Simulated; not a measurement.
**Polymorphs of BaGe₆**

Method: DFT PBE, scalar-relativistic, plane waves, PAW. All cells share a 420 eV cutoff and Γ-centred k meshes spaced at most 0.3 Å⁻¹ (0.19 for metals, 2π included).

Temperature and zero-point effects are left out. The comparison covers the computed candidates alone. For metals, differences of a few meV/atom aren't resolved. No run is spin-polarised.

```json
{"#": "1", "started from": "database cell", "space group": "Cmcm (No. 63)", "atoms": "14", "V (Å³/atom)": "23.8", "ΔE (meV/atom)": "0", "gap on mesh (eV)": "0.00"}
{"#": "2", "started from": "sites of a reported CaB6 cell", "space group": "Pm-3m (No. 221)", "atoms": "7", "V (Å³/atom)": "35.5", "ΔE (meV/atom)": "544", "gap on mesh (eV)": "0.00"}
```

The lowest structure: Space group Cmcm (No. 63), orthorhombic, a = 4.826 Å, b = 10.926 Å, c = 12.635 Å. Ba has 2 Ge at 3.37 Å and 16 Ge at 3.61–3.81 Å; around Ge on Wyckoff site f (4 atoms of the primitive cell) lie 4 Ge at 2.55–2.59 Å; Ge on Wyckoff site f (4 atoms of the primitive cell) has 4 Ge at 2.55–2.63 Å; Ge on Wyckoff site f (4 atoms of the primitive cell) has 4 Ge at 2.57–2.63 Å. Its energy against the elements is -0.18 eV/atom. Formation energies are uncorrected and refer to the lowest elemental structures computed at the same level.

Space group Cmcm (No. 63). a = 4.826 Å, b = 10.926 Å, c = 12.635 Å, α = 90.00°, β = 90.00°, γ = 90.00°
```tsv
atom	site	symmetry	x	y	z
Ba	4c	m2m	0.0000	0.2713	0.7500
Ge	8f	m..	0.0000	0.2479	0.0375
Ge	8f	m..	0.0000	0.4442	0.1473
Ge	8f	m..	0.0000	0.0226	0.0998
```

The second: Space group Pm-3m (No. 221), cubic, a = 6.285 Å. Ba has 24 Ge at 4.61 Å; around Ge lie 1 Ge at 2.43 Å and 4 Ge at 2.73 Å.

Run times: 6 of the runs behind this took 1.4 s to 24 min of wall time each (median 43 s), on one thread of Arm Neoverse N1 or Arm Neoverse V1 (where recorded). Launch command of the longest: `dft run input.yaml --threads 1 --pin off --max-ram 2560MiB --backend cpu --events-out ev --progress --plain --runs-dir out`. Some hosts were shared, and the program was a development build.
